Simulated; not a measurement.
## Lattice dynamics at Γ of HfSiO₄ (I4_1/amd)

Perturbation theory with PBEsol in a plane-wave code on the PBEsol cell, ground state and force constants on a 4×4×4 mesh. The values are computed, spin-unpolarised, and not measurements.

It is tetragonal, I4_1/amd (No. 141); conventional cell a = 6.582 Å, c = 5.966 Å, 10.77 Å³ an atom. Hf has 8 O at 2.11–2.25 Å; Si has 4 O at 1.63 Å; O has 1 Si at 1.63 Å and 2 Hf at 2.11–2.25 Å.

```
Hf Si O
1.0
    -3.29110    3.29110    2.98305
     3.29110   -3.29110    2.98305
     3.29110    3.29110   -2.98305
Hf Si O
2 2 8
Direct
  0.00000 0.00000 0.00000
  0.75000 0.25000 0.50000
  0.25000 0.75000 0.50000
  0.50000 0.50000 0.00000
  0.13333 0.31813 0.81521
  0.06813 0.75292 0.68479
  0.06813 0.38333 0.31521
  0.50292 0.31813 0.18479
  0.68187 0.49708 0.81521
  0.61667 0.93187 0.68479
  0.24708 0.93187 0.31521
  0.68187 0.86667 0.18479
```

Optical modes without the longitudinal term:
```
ω (cm⁻¹)  degeneracy  IR intensity, summed over the level ((D/Å)²/amu)
     135           1                                              0.00
     154           1                                              0.00
     161           2                                              0.00
     205           2                                              0.00
     243           2                                             42.21
     245           1                                              0.00
     253           1                                              0.00
     289           1                                             31.67
     340           2                                              0.00
     371           2                                             10.96
     390           1                                              0.00
     393           1                                              0.00
     409           2                                              5.35
     431           1                                              0.00
     522           2                                              0.00
     554           1                                              0.00
     578           1                                             14.27
     618           1                                              0.00
     858           2                                            115.33
     913           2                                              0.00
     926           1                                              0.00
     957           1                                              0.00
     970           1                                             48.16
    1006           1                                              0.00
```

All optical modes at Γ are real, from 135 to 1006 cm⁻¹ without the longitudinal term; this says nothing of other wave vectors. With the long-range field the highest mode reaches 1084 cm⁻¹. Of the real levels 7 are infrared active, the strongest at 858 cm⁻¹.

ε∞: 3.92 along x and y, 4.16 along z. With the ions relaxed, ε⁰ is 12.0 along all three axes, to this precision. Born charges, averaged over directions: Hf +5.07, Si +3.55, O -2.15 e. The program notes that the ground state's band table doesn't vouch for all the bands that the response reads.

For comparison, on the r2SCAN cell the mean ε∞ is 3.71 with r2SCAN (ground state on 6×6×6; least gap 6.00 eV in its run on 6×6×6 and the special points).

Spin-orbit coupling is left out.

Timing: 7 timed runs behind this took 13 to 96 s of wall time each (median 30 s), on one NVIDIA H100 GPU, with 2 threads of AMD EPYC 7R13 (Zen 3). Among them: PBEsol relaxation (12 atoms), 13 s; PBE relaxation (12 atoms), 23 s; PBE band structure (12 atoms), 26 s; r2SCAN relaxation (12 atoms), 30 s; r2SCAN single point (12 atoms), 30 s; PBEsol phonon run, 58 s. The times give a sense of scale, and aren't a controlled comparison. The hosts were shared with other jobs. The program was a development build.
